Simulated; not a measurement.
Here is a calculation.

Contents of input.yaml:

```yaml
crystal:
  lattice:
    - [4.9165578074, 0.0, 0.0]
    - [-2.4582789037, 4.2578639604, 0.0]
    - [0.0, 0.0, 5.4316252501]
  atoms:
    - { symbol: Si, position: [0.46879823, 0.0, 0.6666666667] }
    - { symbol: Si, position: [0.53120177, 0.53120177, 0.0] }
    - { symbol: Si, position: [0.0, 0.46879823, 0.3333333333] }
    - { symbol: O, position: [0.73143979, 0.14453836, 0.4521804] }
    - { symbol: O, position: [0.85546164, 0.58690143, 0.1188470667] }
    - { symbol: O, position: [0.41309857, 0.26856021, 0.7855137333] }
    - { symbol: O, position: [0.26856021, 0.41309857, 0.2144862667] }
    - { symbol: O, position: [0.58690143, 0.85546164, 0.8811529333] }
    - { symbol: O, position: [0.14453836, 0.73143979, 0.5478196] }
hamiltonian:
  xc: pbe
  pseudopotentials: { kind: paw }
kpoints:
  mp_grid: { grid: [5, 5, 4] }
scf:
  occupations: { method: fermi_dirac, width: 0.05 }
output:
  forces: true
  stress: true
  eigenvalues: true
  write_density: true
  write_potential: true
  elf: true
  volumetric_format: npy
```

Potentials or basis: built-in PAW.

Run with:

```console
$ dft run input.yaml --threads 4 --pin off --max-ram 11264MiB --backend cpu --events-out ev --progress --plain --runs-dir out
```

Q: What does it give for the pressure?

A: 5.6 GPa.

Q: What does it give for the band gap on the k mesh?

A: 5.96 eV, indirect (least direct gap 6.25 eV).

Forces in eV/Å, atoms in the order of the input:
```
Si   0.050  0.000  0.000
Si  -0.025 -0.044  0.000
Si  -0.025  0.044  0.000
O    0.134 -0.205 -0.144
O    0.111  0.218 -0.144
O   -0.244 -0.013 -0.144
O    0.111 -0.218  0.144
O    0.134  0.205  0.144
O   -0.244  0.013  0.144
```

Caveat: odd divisions of the mesh miss points on the zone boundary, where band edges often lie, so the gap on the mesh can be too wide; the pressure holds a Pulay correction of +0.6 GPa for the finite cutoff. Expect the measured gap to be larger: semilocal functionals such as PBE lack the derivative discontinuity.

The PBE single point behind this (9 atoms in its input) needed 2.6 s on 4 threads of Arm Neoverse V1, with a peak memory of 0.39 GiB. The host was shared, and the program was a development build.
